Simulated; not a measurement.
ScAg, one cell by several methods

```yaml
crystal:
  lattice:
    - [3.41200, 0.00000, 0.00000]
    - [0.00000, 3.41200, 0.00000]
    - [0.00000, 0.00000, 3.48024]
  atoms:
    - { symbol: Sc, position: [0.50000, 0.50000, 0.50000] }
    - { symbol: Ag, position: [0.00000, 0.00000, 0.00000] }
```

Atoms are numbered in the order listed.

Conventional cell: a = 3.412 Å, b = 3.412 Å, c = 3.480 Å, α = 90.00°, β = 90.00°, γ = 90.00°. Sc (atom 1) has 8 Ag at 2.97 Å and 4 Sc at 3.41 Å as nearest neighbours. Ag (atom 2) is surrounded by 8 Sc at 2.97 Å and 4 Ag at 3.41 Å.

The cell is COD entry 1509537, as deposited and not checked against the literature; nothing was relaxed. The listed cell was then made from it by scaling, straining or moving an atom.

Levels of theory: DFT, PBEsol, PAW with the program's default frozen-core files, scalar-relativistic; DFT, PBEsol, all-electron PAW with datasets made for the crystal, scalar-relativistic; DFT, PBEsol, all-electron LAPW, scalar-relativistic.

For PAW: a Γ-centred 10×10×10 k mesh, Fermi–Dirac smearing of 0.05 eV, cutoff 420 eV, no spin polarisation; the PAW files were made with PBE, and the program remakes their frozen cores for this functional. The crystal-made all-electron datasets (AE datasets) take a cutoff of 260 eV at this cell. LAPW targets a basis error of 0.5 meV/atom. The runs share mesh, smearing and spin set-up. Plane-wave (PAW) pressures include the program's estimate of the Pulay term.

Stress and pressure are positive in compression.

```json
{"quantity": "pressure (GPa)", "PAW": "-3.72", "AE datasets": "-3.72", "LAPW": "-3.73"}
{"quantity": "stress xx (GPa)", "PAW": "-3.57", "AE datasets": "-3.57", "LAPW": "-3.58"}
{"quantity": "stress zz (GPa)", "PAW": "-4.02", "AE datasets": "-4.03", "LAPW": "-4.03"}
```

PAW's pressure differs from the LAPW value by about 0.01 GPa or less.

Cost: 3 timed runs behind this (inputs of 2 atoms) took 7.7 to 29 s of wall time each, on one thread of Arm Neoverse V1. Launch command: `dft run input.yaml --threads 1 --pin off --max-ram 3072MiB --backend cpu --events-out ev --progress --plain --runs-dir out`. The hosts were shared, so the times are rough. The program was a development build.
